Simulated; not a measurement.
**BaReH9 — 187Re NMR of the central transition**

Cell: a Materials Project structure (computed, not necessarily an observed phase).

Space group Cmcm (No. 63); a = 5.2075, b = 9.4072, c = 9.3657 Å.

| site | Wyckoff | site symmetry | x | y | z |
| --- | --- | --- | --- | --- | --- |
| Ba | 4a | 2/m.. | 0.0000 | 0.0000 | 0.0000 |
| Re | 4c | m2m | 0.5000 | 0.1841 | 0.2500 |
| H5 | 8f | m.. | 0.5000 | 0.1106 | 0.0853 |
| H9 | 16h | 1 | 0.7432 | 0.2500 | 0.3516 |
| H17 | 8g | ..m | 0.7136 | 0.0451 | 0.2500 |
| H21 | 4c | m2m | 0.5000 | 0.3624 | 0.2500 |

One atom of each set is listed; the run and its k-mesh use a cell of 22 atoms with edges of 5.38, 5.38, 9.37 Å.

Computed with an electronic-structure code: DFT, PBE, plane waves and PAW, scalar-relativistic, 420 eV cutoff, Γ-centred 6×6×3 k-points, Fermi–Dirac smearing 0.02 eV.

187Re has I = 5/2 and Q = 2070 mb (Pyykkö 2018); at 35.2 T its Larmor frequency is ν₀ = 345.6 MHz (from the bare nuclear moment; shielding lowers the observed one by a per cent or two). Only the quadrupole interaction is simulated: positions count from each site's isotropic chemical shift, and shift anisotropy, dipolar and J coupling are left out.

Question: Simulate the second-order pattern (static powder, Gaussian broadening 200 kHz) of site Re (9 H at 1.68–1.72 Å).

Answer: The calculation gives C_Q = -141 MHz and η = 0.92, so ν_Q = 21.2 MHz and the centre of gravity lies at -1285 ppm (-444 kHz).

offset (kHz), height and a bar:
```
  -2434.7          0 
  -2338.3          2 #
  -2241.8         10 ###
  -2145.4         21 ######
  -2049.0         26 ########
  -1952.5         28 ########
  -1856.1         28 #########
  -1759.6         29 #########
  -1663.2         30 #########
  -1566.7         31 #########
  -1470.3         32 ##########
  -1373.8         33 ##########
  -1277.4         35 ##########
  -1180.9         36 ###########
  -1084.5         38 ###########
   -988.0         39 ############
   -891.6         41 ############
   -795.1         44 #############
   -698.7         46 ##############
   -602.3         50 ###############
   -505.8         54 ################
   -409.4         59 ##################
   -312.9         67 ####################
   -216.5         79 ########################
   -120.0         93 ############################
    -23.6        100 ##############################
     72.9        100 ##############################
    169.3         87 ##########################
    265.8         63 ###################
    362.2         43 #############
    458.7         33 ##########
    555.1         30 #########
    651.6         28 ########
    748.0         26 ########
    844.4         25 #######
    940.9         23 #######
   1037.3         18 #####
   1133.8          9 ###
   1230.2          2 #
   1326.7          0
```

Spin–orbit coupling is left out, which by the program's warning shifts gradients at and beside heavy atoms such as Re by some per cent, and by up to a factor of two.

The run behind this (22 atoms in its input) took 50 s (wall time) on one thread of Arm Neoverse N1. Command: `dft run input.yaml --threads 1 --pin off --max-ram 2560MiB --backend cpu --events-out ev --progress --plain --runs-dir out`. The host was shared, so the time is rough. The program was a development build.
